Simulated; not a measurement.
Calculated ¹⁷O NMR of the central transition for PH₉N₂O₄

Cell: a computed structure from the Materials Project (it need not be an observed phase), taken as it stands.

Space group P2_1/c (No. 14); a = 10.6943, b = 6.6439, c = 7.8455 Å, β = 111.10°.

| site | Wyckoff | site symmetry | x | y | z |
| --- | --- | --- | --- | --- | --- |
| H1 | 4e | 1 | 0.8358 | 0.3001 | 0.1022 |
| H5 | 4e | 1 | 0.4653 | 0.1194 | 0.3409 |
| H9 | 4e | 1 | 0.5883 | 0.9345 | 0.4024 |
| H13 | 4e | 1 | 0.8397 | 0.8700 | 0.3663 |
| H17 | 4e | 1 | 0.8106 | 0.4118 | 0.2816 |
| H21 | 4e | 1 | 0.8824 | 0.5453 | 0.1525 |
| H25 | 4e | 1 | 0.5270 | 0.0324 | 0.1865 |
| H29 | 4e | 1 | 0.6223 | 0.1802 | 0.3612 |
| H33 | 4e | 1 | 0.9675 | 0.3562 | 0.2978 |
| P | 4e | 1 | 0.7581 | 0.9032 | 0.0636 |
| N41 | 4e | 1 | 0.5510 | 0.0654 | 0.3226 |
| N45 | 4e | 1 | 0.8745 | 0.4043 | 0.2071 |
| O49 | 4e | 1 | 0.8715 | 0.7771 | 0.0344 |
| O53 | 4e | 1 | 0.6331 | 0.7737 | 0.0388 |
| O57 | 4e | 1 | 0.7276 | 0.0960 | 0.9462 |
| O61 | 4e | 1 | 0.8183 | 0.9825 | 0.2710 |

One atom of each set is listed.

All values are calculated (DFT, r2SCAN, plane waves and PAW, scalar-relativistic, 500 eV cutoff, Γ-centred 2×3×3 k-points, Fermi–Dirac smearing 0.02 eV), not measured.

¹⁷O has I = 5/2 and Q = -25.58 mb (Pyykkö 2018); at 21.1 T its Larmor frequency is ν₀ = 121.8 MHz. Only the quadrupole interaction is simulated: positions count from each site's isotropic chemical shift, and J coupling is left out, as are shift anisotropy and dipolar coupling, which fast spinning averages.

Question: What does the ¹⁷O spectrum (fast magic-angle spinning) show for each site?

Answer: 

```csv
site,first shell,C_Q (MHz),η,P_Q (MHz),δ_QIS (ppm),breadth (kHz)
O49,1 P at 1.56 Å; also 3 H at 1.58–1.83 Å,-5.28,0.24,5.33,-11.5,3.18
O53,1 P at 1.54 Å; also 2 H at 1.71–1.94 Å,-5.39,0.12,5.40,-11.8,3.19
O57,1 P at 1.54 Å; also 3 H at 1.81–1.91 Å,-5.46,0.12,5.47,-12.1,3.27
O61,"1 H at 1.02 Å, 1 P at 1.61 Å, angle 114°",-7.04,0.85,7.84,-24.8,6.81
```

δ_QIS = −(ν_Q²/30ν₀²)[I(I+1) − 3/4](1 + η²/3) × 10⁶ ppm with ν_Q = 3|C_Q|/[2I(2I−1)]; it falls as 1/B₀² in ppm, and the breadth as 1/B₀ in kHz.

At O49, O53 and O57 V_zz points along its bond to P (within 3°) in each case.

The largest force is 0.7 eV/Å, so the atoms aren't at the calculated equilibrium and relaxing them would move these values.

Hardware: 1 thread of AMD EPYC 7R43 64-Core Processor (Zen 3) (x86_64; 50 cores open to the job, memory cap 2.5 GiB, no GPU), a shared host with a load of 0.4 a core. Wall time 2.8 min, CPU time 2.8 min, peak memory 2.1 GiB.
